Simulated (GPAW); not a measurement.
**CeTe2: single point with PBE**

The system is CeTe2.

```
Ce Te
1.0
     4.52000    0.00000    0.00000
     0.00000    4.52000    0.00000
     0.00000    0.00000    9.12000
Ce Te
2 4
Direct
  0.00000 0.50000 0.74000
  0.50000 0.00000 0.26000
  0.00000 0.50000 0.37500
  0.50000 0.00000 0.62500
  0.50000 0.50000 0.00000
  0.00000 0.00000 0.00000
```

| Quantity | Value |
| --- | --- |
| Program | GPAW 26.7.0 |
| Task | single point |
| Functional | PBE |
| Potentials or basis | GPAW PAW data sets (gpaw-data 1.2.1) |
| Cutoff | 800 eV |
| Basis | pw |
| k mesh | 6 × 6 × 3 |
| Occupations | gaussian, width 0.014 eV |
| Spin | collinear spin, ferromagnetic start |
| Starting moments | [1.0, 1.0, 0.0, 0.0, 0.0, 0.0] μB |

The pressure is -0.5 GPa, the largest force is 0.455 eV/Å and the band gap on the k mesh is none (metal or under the smearing width). The net moment is 1.58 μB per cell and the site moments are Ce +0.76; Te -0.03, -0.02 μB.

Forces in eV/Å, atoms in the order of the input:
```
Ce   0.000  0.000 -0.455
Ce   0.000  0.000  0.455
Te   0.000  0.000 -0.322
Te   0.000  0.000  0.322
Te   0.000  0.000  0.000
Te   0.000  0.000  0.000
```

Stress tensor (GPa, compression positive):
```
-0.28  0.00  0.00
 0.00 -0.28  0.00
 0.00  0.00 -0.84
```

Levels at points of the mesh, in eV from the Fermi level:
Spin up:
| k point | band 22 | band 23 | band 24 | band 25 | band 26 | band 27 | band 28 | band 29 |
| --- | --- | --- | --- | --- | --- | --- | --- | --- |
| (0.00, 0.00, 0.00) | -0.48 | -0.25 | -0.02 | -0.02 | 0.01 | 0.01 | 0.05 | 0.06 |
| (0.50, 0.00, 0.00) | -2.20 | -1.92 | -1.92 | 0.00 | 0.00 | 0.09 | 0.09 | 0.10 |
| (0.50, 0.50, 0.00) | -1.75 | -0.01 | -0.01 | 0.02 | 0.02 | 0.06 | 0.06 | 0.07 |
Spin down:
| k point | band 19 | band 20 | band 21 | band 22 | band 23 | band 24 | band 25 | band 26 | band 27 | band 28 |
| --- | --- | --- | --- | --- | --- | --- | --- | --- | --- | --- |
| (0.00, 0.00, 0.00) | -2.33 | -1.09 | -1.09 | -0.47 | 0.06 | 0.39 | 0.40 | 0.40 | 0.46 | 0.48 |
| (0.50, 0.00, 0.00) | -2.30 | -2.30 | -2.19 | -2.19 | -1.90 | -1.90 | 0.52 | 0.52 | 0.56 | 0.56 |
| (0.50, 0.50, 0.00) | -2.61 | -2.61 | -1.71 | -1.71 | 0.50 | 0.50 | 0.51 | 0.51 | 0.60 | 0.60 |

Wall time 13 min on 1 thread of Arm Neoverse V1, on a shared host, peak memory 0.67 GiB.

Caveat: one-centre terms of the f shell are cut off; the magnetic or orbital state may not be the lowest; spin-orbit coupling is left out, which moves the levels of the heavy elements; without U or exact exchange the f levels are misplaced, which can close gaps and shift moments and volumes. The state reached can hang on the start; a lower one may exist.
